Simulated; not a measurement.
**YTl: moving Y off its site**

YTl, Pm-3m, a = 3.751 Å (as given, not relaxed at this level: -0.7 GPa). The structure is a COD entry; whether it is the stable form wasn't checked. The program: PBEsol, PAW, 420 eV, Γ-centred 12×12×12 mesh on 2 atoms, Gaussian smearing 0.15 eV; no spin polarisation.

```yaml
crystal:
  lattice:
    - [3.75100, 0.00000, 0.00000]
    - [0.00000, 3.75100, 0.00000]
    - [0.00000, 0.00000, 3.75100]
  atoms:
    - { symbol: Y, position: [0.50000, 0.50000, 0.50000] }
    - { symbol: Tl, position: [0.00000, 0.00000, 0.00000] }
```

Atom 1 (Y) moves by x along the unit vector (-0.577, -0.577, -0.577), with its periodic images; all else is held. y is the free energy of the cell over the start, F the force along the path summed over the moved atoms. Symmetry makes y even in x.

| x (Å) | y (meV) | F (eV/Å) |
| --- | --- | --- |
| -0.3000 | ? | ? |
| -0.1500 | 26.1 | 0.36 |
| 0.0000 | 0.0 | 0.00 |
| 0.0375 | 1.6 | -0.09 |
| 0.0750 | 6.4 | -0.17 |
| 0.1125 | 14.5 | -0.26 |
| 0.1875 | 41.4 | -0.46 |
| 0.2250 | 60.8 | -0.57 |
| 0.2625 | 84.5 | -0.70 |

Problem. Fit y = c2 x² + c4 x⁴ to the energies of the other rows, give the force constant, and predict energy and force of the missing row.

Solution. Least squares on the rows shown. y = 1128 x² + 1429 x⁴. The force constant is 2 c2 = 2.26 eV/Å² (for all images moving together, not for a lone atom). With two atoms in a cubic cell this is the optical mode at Γ (in a metal it hangs on mesh and smearing): ω = 521.5 √(2 c2/μ) = 100 cm⁻¹ for μ = 61.96 u. The force −dy/dx at the missing row is 0.83 eV/Å (computed 0.84). At x = -0.3000 the fit asked for gives 113.1 meV. The run gave 113.2 meV, so the fit is 0.1 meV too low, a small miss on the scale of the series.

Spin–orbit coupling is left out, which can shift energies with elements as heavy as these.

Time and hardware: 9 of the runs behind this (PBEsol single point; inputs of 2 atoms) took 4.1 to 16 s of wall time each (median 15 s), on one thread of Arm Neoverse V1. Launch command: `dft run input.yaml --threads 1 --pin off --max-ram 2560MiB --backend cpu --events-out ev --progress --plain --runs-dir out`. The hosts were shared, so the times are rough. The program was a development build.
